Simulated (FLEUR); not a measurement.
TiAu: equation of state with LDA

Crystal: TiAu.

```xyz
2
Lattice="2.9865 0.0000 0.0000 -1.4932 2.5864 0.0000 0.0000 0.0000 4.5540" Properties=species:S:1:pos:R:3 pbc="T T T"
Au    0.0000    1.7242    2.2770
Ti    0.0000    0.0000    0.0000
```

Measurements of this composition are mostly on another form, of space group No. 51.

```json
{"Program": "FLEUR MaX-R8.1 (later development tree)", "Task": "equation of state", "Functional": "LDA", "Potentials or basis": "all-electron", "Basis": "FLAPW", "Kmax": "4.1 1/bohr", "k mesh": "10 × 10 × 6", "Occupations": "fermi-dirac, width 0.05 eV", "Spin": "no spin polarisation"}
```

```yaml
Equilibrium_volume: "16.15 Å³/atom (rough: see the caveat)"
Bulk_modulus_at_fixed_shape_and_positions: 166 GPa (rough)
```

Energy against volume, from the lowest point:
| volume (Å³/atom) | energy (meV/atom) |
| --- | --- |
| 16.533 | 0.00 |
| 16.884 | 11.39 |
| 17.588 | 51.54 |
| 18.291 | 110.22 |
| 18.643 | 145.13 |

Caveat: the minimum lies near or beyond the end of the volumes run; the cell was scaled at fixed shape and fractional positions, which overstates the stiffness of a crystal with free parameters, most of all of layers and chains. Spin-orbit coupling is left out, which matters for the levels of Au.
